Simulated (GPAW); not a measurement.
TiSi:

```xyz
2
Lattice="1.8162 -2.1176 0.0000 1.8162 2.1176 0.0000 0.0000 0.0000 3.8039" Properties=species:S:1:pos:R:3 pbc="T T T"
Ti    1.8162    0.0000    0.0000
Si    0.0000    0.0000    1.9020
```

The cell comes from a database or a generator and needn't be the stable form of this composition.

```yaml
Program: GPAW 26.7.0
Task: relaxation of cell and atoms
Functional: PBEsol
Dispersion: D3
Potentials_or_basis: PAW data sets generated in the run's folder for this functional
Cutoff: 600 eV
Basis: pw
k_mesh: 8 × 8 × 6
Occupations: fermi-dirac, width 0.05 eV
Spin: no spin polarisation
```

At the start: pressure -8.2 GPa; volume 14.63 Å³/atom.

**Question.** How do energy, volume and symmetry change on relaxing?

**Answer.** Over 7 steps the energy falls by 28.1 meV/atom and the volume is 13.66 Å³/atom (-6.7 %); space group Cmmm (No. 65, to 0.05 Å).

Step by step:
| step | energy change (eV) | largest force (eV/Å) | pressure (GPa) | volume (Å³) |
| --- | --- | --- | --- | --- |
| 1 | 0.0000 | 0.0000 | -8.18 | 29.26 |
| 2 | -0.0199 | 0.0000 | -6.26 | 28.79 |
| 3 | -0.0450 | 0.0000 | 0.75 | 27.35 |
| 4 | -0.0466 | 0.0000 | 0.39 | 27.40 |
| 5 | -0.0548 | 0.0000 | -0.65 | 27.48 |
| 6 | -0.0563 | 0.0000 | -0.35 | 27.38 |
| 7 | -0.0563 | 0.0000 | -0.07 | 27.31 |

Final structure:
```
Ti Si
1.0
     1.79698   -2.00005    0.00000
     1.79698    2.00005    0.00000
     0.00000    0.00000    3.79968
Ti Si
1 1
Cartesian
  1.7970 0.0000 0.0000
  0.0000 0.0000 1.8998
```

Caveat: the real-space grid changes only in steps as the cell moves; pairwise dispersion overbinds metals, which lowers pressure and volume.

Run time: the PBEsol+D3 cell relaxation behind this (2 atoms in its input) took 1.9 min of wall time on one thread of Arm Neoverse V2. The host was shared with other jobs.
